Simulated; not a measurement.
SnSe (started from an entry of an open crystallographic database) at its r2SCAN+rVV10 geometry, run at 3 levels of theory. Spin-unpolarised throughout; all numbers are computed.

The LDA input:
```yaml
crystal:
  lattice:
    - [0.0, 2.9848894932, 2.9848894932]
    - [2.9848894932, 0.0, 2.9848894932]
    - [2.9848894932, 2.9848894932, 0.0]
  atoms:
    - { symbol: Sn, position: [0.0, 0.0, 0.0] }
    - { symbol: Se, position: [0.5, 0.5, 0.5] }
kpoints:
  mp_grid: { grid: [8, 8, 8] }
  band_path:
    path:
      - [0.0, 0.0, 0.0]
      - [0.5, 0.0, 0.5]
      - [0.625, 0.25, 0.625]
      - [0.375, 0.375, 0.75]
      - [0.5, 0.5, 0.5]
      - [0.5, 0.25, 0.75]
      - [-0.060547, -0.042155, 0.479411]
      - [0.5, 0.475, 0.525]
    npoints: 1
hamiltonian:
  xc: lda
scf:
  occupations: { method: fixed }
  n_extra_bands: 4
output:
  forces: true
  stress: true
  eigenvalues: true
```

Main results, then, where recorded, the levels near the gap in eV from the Fermi energy (columns number the bands from 0), one row a point of the path (Γ, X, U, K, L, W, (-0.061, -0.042, 0.479), L–W (0.10)):
```
Crystal: 2 atoms, lattice volume = 53.188 Å³
Symmetry: 48 space group operations
Space group: Fm-3m (ITA 225)
```
```
Basis set: ecut = 420 eV, 1037 PW (Γ)
Bands: 19, of which v1, the nominal top of the filled ones, is band 15 counted from 1 (14 counted from 0)
k-points: 29 of 512
Free energy (F): -11263.645142 eV
Fermi energy:    8.993451 eV
--- Stress (GPa, compression-positive) ---
       -2.156191       0.000000       0.000000
        0.000000      -2.156191       0.000000
        0.000000       0.000000      -2.156191
  P = ⅓ Tr σ = -2.1562 GPa (-21.562 kbar)
```
```tsv
band_10	band_11	band_12	band_13	band_14	band_15	band_16	band_17
-13.949	-5.033	-2.115	-2.115	-2.115	4.429	4.429	4.429
-12.664	-6.030	-5.521	-3.619	-3.619	3.039	5.508	5.508
-12.668	-7.062	-5.100	-3.127	-2.435	3.344	3.740	5.371
-12.668	-7.062	-5.100	-3.127	-2.435	3.344	3.740	5.371
-12.962	-8.131	-1.851	-1.851	0.000	0.719	1.295	1.295
-12.633	-6.960	-4.730	-4.730	-0.687	1.549	4.884	4.884
-12.953	-8.098	-2.123	-1.906	0.223	0.247	1.385	1.889
-12.954	-8.113	-2.025	-1.896	0.156	0.355	1.363	1.719
```

The LDA gap is direct at k = (-0.061, -0.042, 0.479): 0.02 eV. (So small a gap could close between the points sampled.)

Question: In the first input these blocks are replaced (the band path and keys that only write files left aside):
```yaml
kpoints:
  mp_grid: { grid: [6, 6, 6] }
hamiltonian:
  xc: hse06
```
What comes out?

Answer:
```
Basis set: ecut = 420 eV, 1037 PW (Γ)
Bands: 19, of which v1, the nominal top of the filled ones, is band 15 counted from 1 (14 counted from 0)
k-points: 16 of 216
Exchange kernel: α = 0.2500, screened, ω = 0.2079 Å⁻¹, Wigner–Seitz truncation, v(0) = 1046.8017 eV·Å³, q-mesh 6×6×6
hybrid outer 1: dexx = +6.416e-3 eV, tail = 7.90e-5 eV
hybrid outer 2: dexx = +5.503e-7 eV, tail = 2.07e-8 eV, Δε = 3.61e-3 eV
Free energy (F): -11499.657860 eV
Fermi energy:    9.528128 eV
--- Stress (GPa, compression-positive) ---
        0.750964       0.000000       0.000000
        0.000000       0.750964       0.000000
        0.000000       0.000000       0.750964
  P = ⅓ Tr σ = 0.7510 GPa (7.510 kbar)
```
```tsv
band_10	band_11	band_12	band_13	band_14	band_15	band_16	band_17
-15.867	-5.587	-2.933	-2.933	-2.933	4.854	4.854	4.854
-14.408	-6.835	-6.665	-4.573	-4.573	3.037	6.030	6.030
-14.413	-8.138	-6.198	-4.026	-3.058	3.534	3.989	5.628
-14.413	-8.138	-6.198	-4.026	-3.058	3.534	3.989	5.628
-14.751	-9.396	-2.673	-2.673	0.000	0.531	1.317	1.317
-14.374	-8.000	-5.789	-5.789	-1.231	1.658	5.170	5.170
-14.740	-9.358	-2.934	-2.727	0.025	0.216	1.411	1.945
-14.742	-9.375	-2.838	-2.718	0.148	0.148	1.388	1.759
```
HSE06 gives a gap of zero: filled and empty bands touch at L–W (0.10 of the way from L). At this geometry HSE06 finds +0.8 GPa, compression counted positive: its own equilibrium volume is larger. The stress of a hybrid is loosely converged here.

Hartree-Fock. Against the first input these blocks differ (the band path and keys that only write files left aside):
```yaml
kpoints:
  mp_grid: { grid: [6, 6, 6] }
hamiltonian:
  xc: hf
```

```
Basis set: ecut = 420 eV, 1037 PW (Γ)
Bands: 19, of which v1, the nominal top of the filled ones, is band 15 counted from 1 (14 counted from 0)
k-points: 16 of 216
hybrid outer 1: dexx = +6.950e-1 eV, tail = 1.81e-2 eV
hybrid outer 2: dexx = +5.190e-4 eV, tail = 5.89e-5 eV, Δε = 6.96e-2 eV
hybrid outer 3: dexx = +6.084e-6 eV, tail = 5.01e-7 eV, Δε = 4.14e-3 eV
hybrid outer 4: dexx = +3.472e-8 eV, tail = 1.48e-8 eV, Δε = 2.02e-4 eV, ΔF = 2.95e-29 eV/Å
Free energy (F): -11394.536766 eV
Fermi energy:    9.832621 eV
--- Stress (GPa, compression-positive) ---
        9.385301       0.000000       0.000000
        0.000000       9.385301       0.000000
        0.000000       0.000000       9.385301
  P = ⅓ Tr σ = 9.3853 GPa (93.853 kbar)
```
```tsv
band_10	band_11	band_12	band_13	band_14	band_15	band_16	band_17
-21.507	-7.441	-5.155	-5.155	-5.155	9.156	9.156	9.156
-19.534	-9.865	-9.595	-7.204	-7.204	6.526	10.646	10.646
-19.539	-11.569	-9.286	-6.459	-4.749	7.292	7.843	9.750
-19.539	-11.569	-9.286	-6.459	-4.749	7.292	7.843	9.750
-20.000	-13.271	-4.837	-4.837	0.000	3.325	4.463	4.463
-19.485	-11.348	-8.727	-8.727	-2.681	5.105	9.321	9.321
-19.986	-13.220	-5.100	-4.890	-0.438	3.534	4.570	5.035
-19.989	-13.244	-4.998	-4.882	-0.300	3.470	4.545	4.823
```

The Hartree-Fock gap is direct at L: 3.33 eV. At this geometry Hartree-Fock finds +9.4 GPa, compression counted positive: its own equilibrium volume is larger. (The program warns that its thresholds are loose for a hybrid's stress.)

The hybrids run on coarser meshes, which limits their stresses and small splittings of levels.

Totals of different functionals can't be compared.

Spin-orbit coupling is left out, which matters wherever the heavy atoms make up the band edges.

The meshes of the hybrids are coarse, so their gaps aren't converged to the digits shown.

Time and hardware: 6 timed runs behind this (inputs of 2 atoms) needed 2.3 s to 3.3 min of wall time each (median 12 s), on 2 threads (processor not recorded). For example: LDA single point, 2.3 s; r2SCAN+rVV10 relaxation, 20 s; HSE06 single point, 2.9 min. Launch command: `dft run input.yaml --threads 2 --pin off --max-ram 2211MiB --backend cpu --events-out ev --progress --plain --runs-dir out`. The times give a sense of scale, and aren't a controlled comparison. The program was a development build.
